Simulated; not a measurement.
## PbCl$_{2}$, a database entry at a rescaled volume

```
CELL_PARAMETERS angstrom
9.01673 0.00000 0.00000
0.00000 7.59682 0.00000
0.00000 0.00000 4.51835
ATOMIC_POSITIONS crystal
Pb 0.09560 0.26170 0.25000
Pb 0.90440 0.73830 0.75000
Pb 0.59560 0.23830 0.75000
Pb 0.40440 0.76170 0.25000
Cl 0.07420 0.86100 0.25000
Cl 0.92580 0.13900 0.75000
Cl 0.57420 0.63900 0.75000
Cl 0.42580 0.36100 0.25000
Cl 0.83700 0.47680 0.25000
Cl 0.16300 0.52320 0.75000
Cl 0.33700 0.02320 0.75000
Cl 0.66300 0.97680 0.25000
```

Method: PBE, no spin polarisation; PAW, plane waves to 420 eV, 3×4×6 Γ-centred mesh, fermi-dirac occupations (width 0.1 eV), atoms fixed.

(1) What is the formation energy?

(2) Metal or insulator? Give the gap.

(3) Where is the largest force?

(4) What is the character of the valence top and the conduction bottom?

(5) Give the Bader charges.

Origin: a database entry at a rescaled volume. Caveats: no spin-orbit coupling, which can shift this gap by tenths of an eV.

Results:

(1) -1.18 eV an atom against the elements' usual phases (free molecules for gases, crystals otherwise, with no correction for O₂ or N₂), so it is bound against them; other compounds may still compete. Relaxing would lower it.

(2) The gap is 3.89 eV, indirect (the least direct gap found is 4.00 eV). A semilocal functional usually gives too small a gap.

(3) The largest is on Cl5 (and as large on other atoms): 0.08 eV/Å, components (0.05, -0.06, 0.00). It makes 96° with the line to a nearest neighbour, Pb2 at 2.88 Å.

(4) Within 0.7 eV of the edges, the states project mainly on Cl p (90 %) below the gap and on Pb p (76 %) and Cl p (12 %) above it.

(5) Bader charges in e: Pb +1.31, Cl -0.65. In the mean Pb gives up most and Cl takes most.

Run time: the run behind this (12 atoms in its input) needed 2.3 min of wall time on one thread (processor not recorded). The program was a development build.
